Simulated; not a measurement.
NbW: single point with PBE

The system is NbW.

```
W Nb
1.0
     1.61743   -2.27363    0.00000
     1.61743    2.27363    0.00000
     0.00000    0.00000    4.59849
W Nb
1 1
Direct
  0.50000 0.50000 0.50000
  0.00000 0.00000 0.00000
```

The cell comes from a database or a generator and needn't be the stable form of this composition.

* Program: an electronic-structure code
* Task: single point
* Functional: PBE
* Potentials or basis: built-in PAW
* Cutoff: 420 eV (not typed: the program's choice for these potentials)
* k mesh: 10 × 10 × 6
* Occupations: fermi-dirac, width 0.05 eV
* Spin: no spin polarisation

* Pressure: 0.5 GPa
* Band gap on the k mesh: none (metal or under the smearing width)

Stress tensor (GPa, compression positive):
```
0.22 0.00 0.00
0.00 0.75 0.00
0.00 0.00 0.58
```

Levels at points of the mesh, in eV from the Fermi level:
```csv
k point,band 11,band 12,band 13,band 14,band 15,band 16,band 17,band 18
"(0.00, 0.00, 0.00)",-2.32,-0.07,-0.04,0.02,1.81,2.86,3.01,3.48
"(0.00, 0.00, -0.50)",-1.71,-0.93,-0.87,-0.42,2.18,2.31,2.85,3.00
"(0.00, -0.50, 0.00)",-2.12,-1.82,-0.96,-0.85,2.46,3.15,3.52,4.36
"(0.00, -0.50, -0.50)",-2.41,-2.01,1.48,2.28,3.02,3.02,3.85,4.16
"(-0.50, -0.50, 0.00)",-4.30,-2.22,1.92,3.03,3.86,5.63,5.75,5.75
"(-0.50, -0.50, -0.50)",-2.45,-2.22,0.15,0.71,0.83,1.82,5.94,6.53
```

Run time: 2.5 s on 2 threads of Arm Neoverse V1, on a shared host, peak memory 0.36 GiB.

The run has no spin-orbit coupling, so splittings on W are missing.
